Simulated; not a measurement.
**Formation energy of In2Au**

Computed with an electronic-structure code (plane waves, PAW, 500 eV cutoff): r²SCAN, scalar-relativistic, no spin polarisation, 10×10×10 k-mesh, Gaussian smearing of 0.05 eV. The datasets are the program's generated set soft_2.

The chain of runs began from a cell as deposited in COD, expanded in volume.

The structure is cubic, space group Fm-3m (No. 225). The conventional cell has a = 6.565 Å, b = 6.565 Å, c = 6.565 Å, α = 90.00°, β = 90.00°, γ = 90.00°. In (site symmetry -43m) has 4 Au at 2.84 Å as nearest neighbours. Around Au (site symmetry m-3m) lie 8 In at 2.84 Å. (Shells end 15 % past the nearest neighbour.)

The elements were computed in their standard states with the same datasets, cutoff and functional. Absolute energies hang on the potentials; compare differences alone.

Energy of the relaxed cell (3 atoms, smearing extrapolated to zero): -24388.082 eV. Elements, in eV/atom: In -5611.820, Au -13163.509.

**Question.** What is the formation energy?

**Answer.** [-24388.082 − (2 × -5611.820 + 1 × -13163.509)] / 3 = -0.31 eV/atom, or -30 kJ per mole of atoms.

The value is for 0 K, without zero-point energy. A negative value shows stability against the elements alone, not against other compounds or structures.

With 45 valence electrons in the calculation's cell and no magnetic order, the bands, two electrons each, can't all be full or empty: band theory demands a metal.

These numbers lack spin–orbit coupling.

Run time: the r2SCAN single point behind this (3 atoms in its input) took 18 s of wall time on 4 threads of Arm Neoverse V2, with a peak memory of 0.66 GiB. The command was `dft run input.yaml --threads 4 --pin off --max-ram 7168MiB --backend cpu --events-out ev --progress --plain --runs-dir out`. The host was shared with other jobs. The program was a development build.
